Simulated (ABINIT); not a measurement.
MgSe in ABINIT: the effect of functional

The system is MgSe.

```
Se Mg
1.0
     0.00000    2.72550    2.72550
     2.72550    0.00000    2.72550
     2.72550    2.72550    0.00000
Se Mg
1 1
Direct
  0.50000 0.50000 0.50000
  0.00000 0.00000 0.00000
```

Alike in all runs:

- Program: ABINIT 10.8.3 (patched build)
- Task: single point
- Potentials or basis: SG15 NC PBE v1.2
- Cutoff: 871 eV
- k mesh: 6 × 6 × 6
- Occupations: fixed
- Spin: no spin polarisation

One run gave: gap on the mesh 3.30 eV; pressure 0.7 GPa. Which functional did it use?
A. PBE0
B. PBE
C. HSE06

A.

| functional | gap on the mesh (eV) | pressure (GPa) |
| --- | --- | --- |
| PBE | 1.79 | 1.9 |
| PBE0 | 3.30 | 0.7 |
| HSE06 | 2.65 | 1.3 |

Caveats: the potentials were made for another functional, which shifts forces and pressure (some runs); Libxc's HSE differs a little from that of other programs (some runs).

A k mesh can miss the band edges.

Not every run made on this cell is shown here.

Wall times with 2 atoms in the input: PBE single point, 2.2 s; HSE06 single point, 19 min; PBE0 single point, 21 min. They ran on 8 MPI ranks of Arm Neoverse V2. The times give a sense of scale, and aren't a controlled comparison. The hosts were shared with other jobs.
